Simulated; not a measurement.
# YSe

```xyz
2
Lattice="0.0000 2.8784 2.8784 2.8784 0.0000 2.8784 2.8784 2.8784 0.0000" Properties=species:S:1:pos:R:3 pbc="T T T"
Y     2.8784    2.8784    2.8784
Se    0.0000    0.0000    0.0000
```

Atom numbers follow the list: Y1, Se2.

The conventional cell has a = 5.757 Å, b = 5.757 Å, c = 5.757 Å, α = 90.00°, β = 90.00°, γ = 90.00°. Y (atom 1) is surrounded by 6 Se at 2.88 Å. Se (atom 2) is surrounded by 6 Y at 2.88 Å.

Structure from Materials Project entry mp-2637 (possibly hypothetical), not relaxed further.

Spin polarisation is left out, and whether a magnetic state lies lower isn't shown here.

Levels of theory: DFT, PBE, all-electron LAPW, scalar-relativistic; DFT, PBE, PAW with the program's default frozen-core files, scalar-relativistic.

For LAPW: a Γ-centred 11×11×11 k mesh, Fermi–Dirac smearing of 0.03 eV, basis error target 0.5 meV/atom, no spin polarisation. PAW takes a cutoff of 420 eV at this cell. The runs share mesh, smearing and spin set-up. Values come from LAPW unless marked.

- Bader charges (from the PAW run): Y1 +1.60, Se2 -1.60 e
- Band gap: none: with an odd electron count and no spin polarisation the bands can't all be full, a metal in this set-up (spin order or a larger cell could open a gap)
- Density of states at the Fermi level (0.2 eV bin): 1.07 states/eV per cell
- Volume per atom: 23.85 Å³

Problem. Löwdin charges (with 0.07 e of the cell spilling out of the atomic basis, so their sizes and signs hang on that basis): what does the calculation give?

Solution. Y1 0.32, Se2 -0.25 e.

Problem. Give the computed value. Pressure at this cell.

Solution. 0.57 GPa.

Timing: of two timed runs behind this (inputs of 2 atoms), the shorter took 17 s of wall time and the longer 21 s, on one thread (processor not recorded). The program was a development build.
